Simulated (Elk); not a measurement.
Crystal: MgS (Niningerite).

```
S Mg
1.0
     0.00000    2.60165    2.60165
     2.60165    0.00000    2.60165
     2.60165    2.60165    0.00000
S Mg
1 1
Direct
  0.50000 0.50000 0.50000
  0.00000 0.00000 0.00000
```

Base run:

- Program: Elk 11.2.3 (patched build)
- Functional: TB-mBJ
- Potentials or basis: APW+lo
- rgkmax: 8
- k mesh: 9 × 9 × 9
- Occupations: fermi-dirac, width 0.05 eV
- Spin: no spin polarisation

Its results: band gap on the k mesh 4.13 eV, indirect (least direct gap 5.22 eV).

Question: The run is repeated on the same cell with these changes: functional from TB-mBJ to LDA. What comes out?

Answer: Band gap on the k mesh 2.69 eV, indirect (least direct gap 3.48 eV).

Caveats: the mesh misses the band edges, which the band path finds closer together; this is a model potential without an energy functional, so only levels have meaning (some runs).

Not every run made on this cell is shown here.

Wall-clock times with 2 atoms in the input: LDA band structure, 8.7 s; TB-mBJ band structure, 32 s. They ran on 4 threads of Intel Xeon Platinum 8259CL (Skylake/Cascade Lake). Launch command: `OMP_NUM_THREADS=4 elk`. This isn't a like-for-like benchmark. The hosts were shared, so the times are rough.
